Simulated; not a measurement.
Input and command of a calculation (plane waves; scalar-relativistic PAW potentials unless the input names others):

```yaml
crystal:
  lattice:
    - [4.4624100573, 0.0, 0.0]
    - [-2.2312050286, 3.8645604717, 0.0]
    - [0.0, 0.0, 5.4197474146]
  atoms:
    - { symbol: Mn, position: [0.0, 0.0, 0.0], spin: 3.48 }
    - { symbol: Mn, position: [0.0, 0.0, 0.5], spin: 3.48 }
    - { symbol: Mn, position: [0.3333333333, 0.6666666667, 0.75], spin: 3.2 }
    - { symbol: Mn, position: [0.6666666667, 0.3333333333, 0.25], spin: 3.2 }
    - { symbol: Sn, position: [0.3333333333, 0.6666666667, 0.25] }
    - { symbol: Sn, position: [0.6666666667, 0.3333333333, 0.75] }
basis:
  ecutwfc: "20 eV"
kpoints:
  mp_grid: { grid: [12, 12, 8] }
hamiltonian:
  xc: pbe
scf:
  occupations: { method: gaussian, width: 0.1 }
  max_iter: 60
output:
  forces: true
  eigenvalues: true
  stress: true
magnetization:
  spin_polarized: true
```

```bash
dft run input.yaml --threads 1 --pin off --max-ram 2560MiB --backend cpu --events-out ev --progress --plain --runs-dir out
```

Question: What will the program do with this input?

Answer: The program refuses it, because of a cutoff far too low (basis.ecutwfc: 420 → "20 eV"). With the sound run's settings it is accepted.

Abridged log:
```
Error: inconsistent input (basis.ecutwfc, kpoints): the smallest per-k basis holds n_pw = 14 plane waves (k-point 75, counted from 0 among those solved) but the deck needs at least 51 band(s) per channel, and no run solves more bands than the smallest per-k basis has plane waves; raise basis.ecutwfc until the smallest per-k basis, which caps the automatic band count, holds at least 51 plane waves
```